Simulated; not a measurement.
Level of theory: DFT PBE, scalar-relativistic, plane waves, PAW. All cells share a 420 eV cutoff and Γ-centred k meshes spaced at most about 0.3 Å⁻¹ (about 0.25 or finer for metals, 2π included). Spin is collinear in cells that carry moments; the others ran without spin or lost their moments.

These are static total energies at zero pressure.

Compare these two cells of Sr₂MnO₄, each relaxed at this level.

A. (no moments)

```
Sr Mn O
1.0
     5.75008    0.00000    0.00000
     0.00000    5.75008    0.00000
     0.00000    0.00000    3.71835
Sr Mn O
2 1 4
Direct
  0.00000 0.50000 0.50000
  0.50000 0.00000 0.50000
  0.00000 0.00000 0.00000
  0.79238 0.79238 0.14307
  0.20762 0.20762 0.14307
  0.20762 0.79238 0.85693
  0.79238 0.20762 0.85693
```

B. (parallel moments up to 2.2 μB)

```
Sr Mn O
1.0
     5.83950    0.00000    0.00000
     0.00000    5.83950    0.00000
     0.00000    0.00000    3.72418
Sr Mn O
2 1 4
Direct
  0.00000 0.50000 0.50000
  0.50000 0.00000 0.50000
  0.00000 0.00000 0.00000
  0.79553 0.79553 0.16673
  0.20447 0.20447 0.16673
  0.20447 0.79553 0.83327
  0.79553 0.20447 0.83327
```

Task: Which magnetic state is lower, and by how much?

Result: B is lower, by 110 meV/atom. The two are one arrangement of atoms in two magnetic states, so this is the energy between those states, with the strain that each brings. A has space group P-42m (No. 111), 17.6 Å³/atom and no gap on its mesh; B has space group P-42m (No. 111), 18.1 Å³/atom and no gap. The lower one is the more open, so pressure narrows the difference. In A, Sr is surrounded by 4 O at 2.45 Å, 4 O at 3.16 Å and 4 Mn at 3.42 Å; Mn is surrounded by 4 O at 1.77 Å and 8 Sr at 3.42 Å; O is surrounded by 1 Mn at 1.77 Å and 2 Sr at 2.45 Å. In B, Sr is surrounded by 4 O at 2.44 Å, 4 O at 3.25 Å and 4 Mn at 3.46 Å; Mn is surrounded by 4 O at 1.80 Å and 8 Sr at 3.46 Å; O is surrounded by 1 Mn at 1.80 Å and 2 Sr at 2.44 Å. Both come from invented guesses. The lowest form computed isn't among them: it has the K2NiF4 type, space group I4/mmm (No. 139), 13.1 Å³/atom, is reached from a cell as deposited in COD and lies 200 meV/atom below the best shown.

In such compounds of Mn a zero gap at this level may well be an artefact, since no Hubbard U is applied. In P-42m at 17.6 Å³/atom an odd number of electrons in the primitive cell allows no gap without spin; a larger cell or a magnetic state could open one. Another magnetic order may lie lower.
